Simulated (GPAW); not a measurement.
## SiOs in GPAW: convergence with smearing width (eV)

The system is SiOs.

```
Os Si
1.0
     2.93779    0.00000    0.00000
     0.00000    2.93779    0.00000
     0.00000    0.00000    2.93779
Os Si
1 1
Direct
  0.00000 0.00000 0.00000
  0.50000 0.50000 0.50000
```

The cell comes from a database or a generator and needn't be the stable form of this composition.

```yaml
Program: GPAW 26.7.0
Task: convergence study
Functional: PBEsol
Potentials_or_basis: PAW data sets generated in the run's folder for this functional
Cutoff: 600 eV
Basis: pw
k_mesh: 9 × 9 × 9
Occupations: fermi-dirac, width 0.5 eV
Spin: no spin polarisation
```

These are the settings of the first run; the series varies smearing width (eV), with any setting tied to it.

Hardware: 1 thread of Arm Neoverse V2, with other jobs on the host.

Task: The values tried are 0.5, 0.3, 0.2, 0.15, 0.1, 0.05, 0.025, 0.01, loosest first. From which on does the pressure stay within 0.1 GPa of the tightest run that finished?

Result: From 0.05 on.

```csv
smearing width (eV),"energy less the tightest run, at zero smearing (meV/atom)",pressure (GPa),SCF cycles,CPU time (s),peak memory (GiB)
0.5,32.98,2.82,9,13,0.14
0.3,5.69,0.08,9,13,0.14
0.2,0.32,-0.55,9,13,0.14
0.15,-0.53,-0.72,9,13,0.14
0.1,-0.65,-0.84,9,14,0.14
0.05,-0.33,-0.93,9,13,0.14
0.025,-0.11,-0.95,9,13,0.14
0.01,0.00,-0.95,9,14,0.14
```

Against the tightest run, the energy stays within 1 meV/atom from 0.2 on. Narrower smearing needs a denser k mesh, so at a fixed mesh the narrowest width isn't the most accurate. The tightest run that finished is the yardstick and may itself not be fully converged.

The run has no spin-orbit coupling, so splittings on Os are missing.
